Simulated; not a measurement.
The system is FeSb.

```
Sb Fe
1.0
     4.06000    0.00000    0.00000
    -2.03000    3.51606    0.00000
     0.00000    0.00000    5.13000
Sb Fe
2 2
Cartesian
  2.0300 1.1720 3.8475
  0.0000 2.3440 1.2825
  0.0000 0.0000 2.5650
  0.0000 0.0000 0.0000
```

```yaml
Program: an electronic-structure code
Task: relaxation of cell and atoms
Functional: revPBE
Dispersion: D4
Potentials_or_basis: built-in PAW
Cutoff: "420 eV (not typed: the program's choice for these potentials)"
k_mesh: 8 × 8 × 5
Occupations: fermi-dirac, width 0.05 eV
Spin: collinear spin, ferromagnetic start
Starting_moments: "[0.0, 0.0, 3.0, 3.0] μB"
```

At the start: volume 18.31 Å³/atom.

Where does the relaxation end?

It ends after 7 steps and the volume is 16.78 Å³/atom (-8.3 %); space group P6_3/mmc (No. 194, to 0.05 Å); moment 2.26 μB per cell.

The path:
| step | energy change (eV) | largest force (eV/Å) | volume (Å³) |
| --- | --- | --- | --- |
| 1 | 0.0000 | 0.0000 | 73.23 |
| 2 | -0.1827 | 0.0000 | 66.01 |
| 3 | -0.1893 | 0.0000 | 67.51 |
| 4 | -0.1905 | 0.0000 | 67.10 |
| 5 | -0.1873 | 0.0000 | 67.10 |
| 6 | -0.1873 | 0.0000 | 67.12 |
| 7 | -0.1873 | 0.0000 | 67.12 |

Final structure:
```
Sb Fe
1.0
     3.95720    0.00000    0.00000
    -1.97860    3.42704    0.00000
     0.00000    0.00000    4.94945
Sb Fe
2 2
Cartesian
  1.9786 1.1423 3.7121
  0.0000 2.2847 1.2374
  0.0000 0.0000 2.4747
  0.0000 0.0000 0.0000
```

Caveat: the plane-wave basis is chosen anew once the cell has moved, so the energies of steps on either side of that aren't comparable; only a ferromagnetic start was run, and an antiferromagnetic order may lie lower in energy; the PAW data sets come from PBE, with cores solved anew for the run's functional, which leaves a small shift of forces and pressure.

Run time: the revPBE+D4 cell relaxation behind this (4 atoms in its input) took 31 s (wall time) on 2 threads of Intel Xeon Platinum 8375C (Ice Lake), with a peak memory of 0.54 GiB. Command: `dft run input.yaml --threads 2 --pin off --max-ram 5632MiB --backend cpu --events-out ev --progress --plain --runs-dir out`. The host was shared, and the program was a development build.
